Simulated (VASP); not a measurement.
# TiH2 (I4/mmm) in VASP: single point with PBE

Aim: the single point of TiH2 with PBE.

All numbers are computed with VASP 6.6.1; they aren't measurements. Logs are shortened: lines on timing, memory, paths and dates and some standing lists are left out, and cuts for length are marked.

## 1. The crystal as given

The structure is tetragonal, space group I4/mmm (No. 139). The conventional cell has a = 3.193 Å, b = 3.193 Å, c = 4.267 Å, α = 90.00°, β = 90.00°, γ = 90.00°. Ti (site symmetry 4/mmm) is surrounded by 8 H at 1.92 Å. H (site symmetry -4m2) has 4 Ti at 1.92 Å and 2 H at 2.13 Å as nearest neighbours.

## 2. Single point, PBE, collinear spin, typed start

INCAR reads:

```
PREC = Accurate ; ENCUT = 520
EDIFF = 1E-6 ; ISMEAR = -1
SIGMA = 0.02 ; LREAL = False
LASPH = True ; NELM = 150
ALGO = Normal ; ISIF = 2
LWAVE = False ; LCHARG = True
ISPIN = 2 ; MAGMOM = 2 0 0
LORBIT = 11 ; LMAXMIX = 4
GGA = PE ; LELF = True
LVHAR = True ; NBANDS = 18
```

KPOINTS reads:

```
Automatic mesh
0
Gamma
  12 12 12
```

POSCAR reads:

```
TiH2
1.0
   -1.5965000000      1.5965000000      2.1335000000
    1.5965000000     -1.5965000000      2.1335000000
    1.5965000000      1.5965000000     -2.1335000000
Ti H
1 2
Direct
    0.0000000000      0.0000000000      0.0000000000
    0.7500000000      0.2500000000      0.5000000000
    0.2500000000      0.7500000000      0.5000000000
```

Potentials or basis: VASP PAW PBE potentials, release 64 (Ti_sv, H).

The run is started by

```sh
cat potpaw_PBE.64/Ti_sv/POTCAR potpaw_PBE.64/H/POTCAR > POTCAR
mpirun -np 1 vasp_std > vasp.out
```

OUTCAR:

```text
PREC = Accurate
   ENCUT = 520
   EDIFF = 1E-6
   ISMEAR = -1
   LREAL = False
   LASPH = True
   NELM = 150
   ISIF = 2
   ISPIN = 2
   LORBIT = 11
   GGA = PE

 ion  position               nearest neighbor table
   1  0.000  0.000  0.000-
   2  0.750  0.250  0.500-
   3  0.250  0.750  0.500-

  LATTYP: Found a body centered tetragonal cell.
 ALAT       =     3.1930000000
 C/A-ratio  =     1.3363607892

  Lattice vectors:

 A1 = (  -1.5965000000,   1.5965000000,   2.1335000000)
 A2 = (   1.5965000000,  -1.5965000000,   2.1335000000)
 A3 = (   1.5965000000,   1.5965000000,  -2.1335000000)

Analysis of symmetry for initial positions (statically):
=====================================================================
 Subroutine PRICEL returns:
 Original cell was already a primitive cell.

 Routine SETGRP: Setting up the symmetry group for a
 body centered tetragonal supercell.

 Subroutine GETGRP returns: Found 16 space group operations
 (whereof 16 operations were pure point group operations)
 out of a pool of 16 trial point group operations.

The static configuration has the point symmetry D_4h.

Analysis of symmetry for dynamics (positions and initial velocities):
=====================================================================
 Subroutine PRICEL returns:
 Original cell was already a primitive cell.

 Routine SETGRP: Setting up the symmetry group for a
 body centered tetragonal supercell.

 Subroutine GETGRP returns: Found 16 space group operations
 (whereof 16 operations were pure point group operations)
 out of a pool of 16 trial point group operations.

The dynamic configuration has the point symmetry D_4h.

Analysis of structural, dynamic, and magnetic symmetry:
=====================================================================
 Subroutine PRICEL returns:
 Original cell was already a primitive cell.

 Routine SETGRP: Setting up the symmetry group for a
 body centered tetragonal supercell.

 Subroutine GETGRP returns: Found 16 space group operations
 (whereof 16 operations were pure point group operations)
 out of a pool of 16 trial point group operations.

The overall configuration has the point symmetry D_4h.

 Subroutine INISYM returns: Found 16 space group operations
 (whereof 16 operations are pure point group operations),
 and found     1 'primitive' translations

----------------------------------------------------------------------------------------

                                     Primitive cell

  volume of cell :      21.7516

  direct lattice vectors                    reciprocal lattice vectors
    -1.596500000  1.596500000  2.133500000     0.000000000  0.313185092  0.234356691
     1.596500000 -1.596500000  2.133500000     0.313185092  0.000000000  0.234356691
     1.596500000  1.596500000 -2.133500000     0.313185092  0.313185092  0.000000000

  length of vectors
     3.106355863  3.106355863  3.106355863     0.391162320  0.391162320  0.442910605

  position of ions in fractional coordinates (direct lattice)
     0.000000000  0.000000000  0.000000000
     0.750000000  0.250000000  0.500000000
     0.250000000  0.750000000  0.500000000

  ion indices of the primitive-cell ions
   primitive index   ion index
                 1           1
                 2           2
                 3           3

----------------------------------------------------------------------------------------

 KPOINTS: Automatic mesh

Automatic generation of k-mesh.
 Grid dimensions read from file:
 generate k-points for:   12   12   12

 Generating k-lattice:

  Cartesian coordinates                     Fractional coordinates (reciprocal lattice)
     0.000000000  0.026098758  0.019529724     0.083333333  0.000000000  0.000000000
     0.026098758  0.000000000  0.019529724     0.000000000  0.083333333  0.000000000
     0.026098758  0.026098758  0.000000000     0.000000000  0.000000000  0.083333333

  Length of vectors
     0.032596860  0.032596860  0.036909217

  Shift w.r.t. Gamma in fractional coordinates (k-lattice)
     0.000000000  0.000000000  0.000000000

 Subroutine IBZKPT returns following result:
 ===========================================

 Found    163 irreducible k-points:

 Following reciprocal coordinates:
            Coordinates               Weight
  0.000000  0.000000  0.000000      1.000000
  0.083333 -0.000000  0.000000      8.000000
  0.166667  0.000000 -0.000000      8.000000
  0.250000 -0.000000  0.000000      8.000000
  0.333333 -0.000000  0.000000      8.000000
  0.416667 -0.000000  0.000000      8.000000
[... 16 lines left out ...]
  0.500000  0.166667  0.000000     16.000000
 -0.416667  0.166667 -0.000000     16.000000
 [... further k-points ...]
   k-points           NKPTS =    163   k-points in BZ     NKDIM =    163   number of bands    NBANDS=     18
   number of dos      NEDOS =    301   number of ions     NIONS =      3
   total plane-waves  NPLWV =  13824
   dimension x,y,z NGX =    24 NGY =   24 NGZ =   24
   dimension x,y,z NGXF=    48 NGYF=   48 NGZF=   48
   ions per type =               1   2
   NGX,Y,Z   is equivalent  to a cutoff of  12.84, 12.84, 12.84 a.u.
   NGXF,Y,Z  is equivalent  to a cutoff of  25.69, 25.69, 25.69 a.u.
 SYSTEM =  unknown system
   PREC   = accura    normal or accurate (medium, high low for compatibility)
   ISTART =      0    job   : 0-new  1-cont  2-samecut
   ICHARG =      2    charge: 1-file 2-atom 10-const
   ISPIN  =      2    spin polarized calculation?
   LNONCOLLINEAR =      F non collinear calculations
   LSORBIT =      F    spin-orbit coupling
   LASPH  =      T    aspherical Exc in radial PAW
   ENCUT  =  520.0 eV  38.22 Ry    6.18 a.u.   5.78  5.78  5.78*2*pi/ulx,y,z
   NELM   =    150;   NELMIN=  2; NELMDL= -5     # of ELM steps
   EDIFF  = 0.1E-05   stopping-criterion for ELM
   LREAL  =      F    real-space projection
   EDIFFG = 0.1E-04   stopping-criterion for IOM
   NSW    =      0    number of steps for IOM
   IBRION =     -1    ionic relax: 0-MD 1-quasi-New 2-CG
   NFREE  =      0    steps in history (QN), initial steepest desc. (CG)
   ISIF   =      2    stress and relaxation
   ISYM   =      2    0-nonsym 1-usesym 2-fastsym
   POTIM  = 0.5000    time-step for ionic-motion
   TEBEG  =    0.0;   TEEND  =   0.0 temperature during run
   PSTRESS=    0.0 pullay stress
   NELECT =      14.0000    total number of electrons
   NUPDOWN=      -1.0000    fix difference up-down
   EMIN   =  10.00;   EMAX   =-10.00  energy-range for DOS
   EFERMI =   0.00;   METHOD = LEGACY
   ISMEAR =    -1;   SIGMA  =   0.02  broadening in eV -4-tet -1-fermi 0-gaus
   EFERMI_NEDOS =   21; number of points for ismear=-14 and -15
   IALGO  =     38    algorithm
   IMIX   =      4    mixing-type and parameters
     AMIX     =   0.40;   BMIX     =  1.00
     AMIX_MAG =   1.60;   BMIX_MAG =  1.00
  volume/ion in A,a.u.               =       7.25        48.93
  Fermi-wavevector in a.u.,A,eV,Ry     =   1.413472  2.671076 27.183139  1.997904
  Thomas-Fermi vector in A             =   2.535114
   LORBIT       =     11    0 simple, 1 ext, 2 COOP (PROOUT), +10 PAW based schemes
   GGA     = PE    functional components
   LHFCALC =     F    Hartree Fock is set to
   AEXX    =    0.0000 exact exchange contribution
   IVDW    =     0    specifies the selected vdW correction
   LEPSILON=     F    determine dielectric tensor
   LRPA    =     F    only Hartree local field effects (RPA)
 spin polarized calculation
  energy-cutoff  :      520.00
  volume of cell :       21.75
 maximum number of plane-waves:       598
   NGX = 11   NGY = 11   NGZ = 11

 number of electron      14.0000000 magnetization      -0.0016767

 number of electron      14.0000000 magnetization       0.0000307

 Free energy of the ion-electron system (eV)
  ---------------------------------------------------
  ext. energy  EPLUGINS =         0.00000000
  ---------------------------------------------------
  free energy    TOTEN  =       -16.07976549 eV

  energy without entropy =      -16.07833778  energy(sigma->0) =      -16.07905164

 E-fermi :   7.7188     XC(G=0): -11.5322

 val. band max:        7.7039361044   @ k =  -0.1667  -0.1667   0.0833
 cond. band min:       7.7376154659   @ k =  -0.2500   0.1667  -0.0000
 fundamental gap:      0.0336793615
 Fermi energy:         7.7187936268

 spin component 1

 k-point     1 :       0.0000    0.0000    0.0000
  band No.  band energies     occupation
      1     -49.5424      1.00000
      2     -25.6275      1.00000
      3     -25.6275      1.00000
      4     -25.6030      1.00000
      5      -2.7867      1.00000
      6       7.3796      1.00000
[... 10 lines left out ...]
     17      26.5360      0.00000
     18      26.5360      0.00000
[... 463 lines left out ...]
 k-point    24 :      -0.4167    0.1667   -0.0000
  band No.  band energies     occupation
      1     -49.4901      1.00000
      2     -25.9271      1.00000
      3     -25.7141      1.00000
      4     -25.6741      1.00000
      5       0.1556      1.00000
      6       2.8017      1.00000
[... 10 lines left out ...]
     17      27.6551      0.00000
     18      29.3443      0.00000

 [... further k-points ...]

 spin component 2

 k-point     1 :       0.0000    0.0000    0.0000
  band No.  band energies     occupation
      1     -49.5422      1.00000
      2     -25.6273      1.00000
      3     -25.6273      1.00000
      4     -25.6029      1.00000
      5      -2.7866      1.00000
      6       7.3797      1.00000
[... 10 lines left out ...]
     17      26.5360      0.00000
     18      26.5360      0.00000
[... 463 lines left out ...]
 k-point    24 :      -0.4167    0.1667   -0.0000
  band No.  band energies     occupation
      1     -49.4898      1.00000
      2     -25.9270      1.00000
      3     -25.7140      1.00000
      4     -25.6740      1.00000
      5       0.1557      1.00000
      6       2.8018      1.00000
[... 10 lines left out ...]
     17      27.6550      0.00000
     18      29.3444      0.00000

 [... further k-points ...]

------------------------ aborting loop because EDIFF is reached ----------------------------------------

  FORCE on cell =-STRESS in cart. coord.  units (eV):
  Direction    XX          YY          ZZ          XY          YZ          ZX
  --------------------------------------------------------------------------------------
  -------------------------------------------------------------------------------------
  Total       -0.1315856     -0.1315856     -0.2138946      0.0000000      0.0000000      0.0000000
  in kB       -9.6923339     -9.6923339    -15.7550560      0.0000000      0.0000000      0.0000000
  external PRESSURE =     -11.7132413 kB  Pullay stress =       0.0000000 kB

 VOLUME and BASIS-vectors are now :
 -----------------------------------------------------------------------------
  energy-cutoff  :      520.00
  volume of cell :       21.75
      direct lattice vectors                 reciprocal lattice vectors
    -1.596500000  1.596500000  2.133500000     0.000000000  0.313185092  0.234356691
     1.596500000 -1.596500000  2.133500000     0.313185092  0.000000000  0.234356691
     1.596500000  1.596500000 -2.133500000     0.313185092  0.313185092  0.000000000

 POSITION                                       TOTAL-FORCE (eV/Angst)
 -----------------------------------------------------------------------------------
      0.00000      0.00000      0.00000        -0.000000      0.000000     -0.000000
     -0.00000      1.59650      1.06675         0.000000      0.000000     -0.000000
      1.59650     -0.00000      1.06675         0.000000     -0.000000      0.000000
 -----------------------------------------------------------------------------------
    total drift:                                0.000000      0.000000      0.000000

  FREE ENERGIE OF THE ION-ELECTRON SYSTEM (eV)
  ---------------------------------------------------
  free  energy   TOTEN  =       -16.0797654914 eV

  energy  without entropy=      -16.0783377800  energy(sigma->0) =      -16.07905164

 total charge

# of ion       s       p       d       tot
------------------------------------------
    1        2.157   6.159   1.970  10.286
    2        0.579   0.018   0.000   0.597
    3        0.579   0.018   0.000   0.597
--------------------------------------------------
tot          3.316   6.194   1.970  11.480

 magnetization (x)

# of ion       s       p       d       tot
------------------------------------------
    1        0.000  -0.000   0.000   0.000
    2        0.000   0.000   0.000   0.000
    3        0.000   0.000   0.000   0.000
--------------------------------------------------
tot          0.000  -0.000   0.000   0.000
```

Wall time 84 s (1 thread of AMD EPYC 7R13 (Zen 3), shared host); peak memory 0.19 GiB.

What came out:

* Free energy: -16.0798 eV
* Pressure: -1.2 GPa
* Band gap on the k mesh: none (metal or under the smearing width)
* Net moment: 0.00 μB per cell
* Valence electrons inside the program's atomic spheres: Ti 10.29; H 0.60
